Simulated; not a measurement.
Replacing Cs by Rb in Cs2TeI6

```
I Cs Te
1.0
     0.00000    5.89359    5.89359
     5.89359    0.00000    5.89359
     5.89359    5.89359    0.00000
I Cs Te
6 2 1
Direct
  0.75000 0.25000 0.25000
  0.25000 0.75000 0.25000
  0.25000 0.75000 0.75000
  0.75000 0.25000 0.75000
  0.25000 0.25000 0.75000
  0.75000 0.75000 0.25000
  0.25000 0.25000 0.25000
  0.75000 0.75000 0.75000
  0.00000 0.00000 0.00000
```

Method: PBE, PAW datasets, plane waves to 420 eV, 4×4×4 Γ-centred mesh, fermi-dirac occupations of width 0.100 eV. Spin: none. Single points at fixed atoms.

Now every Cs is replaced by Rb on the same fractional sites, and the cell goes from 45.49 to 44.90 Å³ an atom (a = 8.298 Å, b = 8.298 Å, c = 8.298 Å, α = 60.00°, β = 60.00°, γ = 60.00°; 4×4×4 Γ-centred mesh, fermi-dirac occupations of width 0.100 eV).

Problem. What changes?

Solution. The runs give:

```tsv
quantity	Cs2TeI6	Rb₂TeI₆
gap on the mesh (eV)	1.31	1.31
pressure (GPa)	0.9	0.7
formation energy (eV/atom)	-0.826	-0.771
```

Mean Bader charges in e: Cs +0.83 becomes Rb +0.87; I -0.42 → -0.43, Te +0.85 → +0.86. Rb is about as electronegative as Cs (Pauling 0.82 against 0.79), and the charges barely move. The gap on the mesh goes from 1.31 to 1.31 eV.

Origins: Cs2TeI6, a database entry at a slightly scaled volume; Rb2TeI6, a known structure type with other elements put in, at an estimated volume. An invented cell need not be a known compound.

Caveats: atoms and cells are not relaxed; no spin-orbit coupling, which can shift gaps by tenths of an eV; pressure is positive in compression; a dash marks a value that doesn't apply or isn't given.

Time and hardware: of two timed runs behind this (inputs of 9 atoms), the shorter needed 79 s of wall time and the longer 84 s, on one thread of Intel Xeon 6975P-C (Granite Rapids), where recorded. Some hosts were shared with other jobs. The program was a development build.
